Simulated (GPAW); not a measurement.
The system is SiGe.

```
Ge Si
1.0
     3.90445    0.00000    0.00000
    -1.95223    3.38135    0.00000
     0.00000    0.00000    6.45078
Ge Si
2 2
Cartesian
  0.0000 2.2542 0.0025
  1.9522 1.1271 3.2279
  0.0000 2.2542 2.4165
  1.9522 1.1271 5.6419
```

The cell comes from a database or a generator and needn't be the stable form of this composition.

Program: GPAW 26.7.0. Alike in all runs: task single point; no spin polarisation; cell as given; smearing fermi-dirac 0.05 eV.

Problem. Order these runs on this cell by their pressure, lowest first.
A. level PBEsol; potentials or basis PAW data sets generated in the run's folder for this functional, pw; k mesh 6 × 6 × 4; cutoff (eV) 450; maxiter 120; convergence default
B. level LDA; potentials or basis the program's PAW data sets (release 1.2.1) made for this functional, pw; k mesh 6 × 6 × 4; cutoff (eV) 450; maxiter 120; convergence default
C. level PBE; potentials or basis GPAW PAW data sets (gpaw-data 1.2.1), pw; k mesh 8 × 8 × 4; cutoff (eV) 600; maxiter 150

Solution. B (-1.5 GPa), A (0.4 GPa), C (2.9 GPa).

Caveats: the cutoff is short for stress and forces, so pressures can be off by a GPa or more (some runs).

Wall-clock times with 4 atoms in the input: LDA single point, 9.1 s on one thread of Arm Neoverse V2; PBEsol single point, 11 s on one thread of Arm Neoverse V2; PBE single point, 24 s on one thread of AMD EPYC 7R13 (Zen 3). The times give a sense of scale, and aren't a controlled comparison. The hosts were shared with other jobs, which can slow a run.
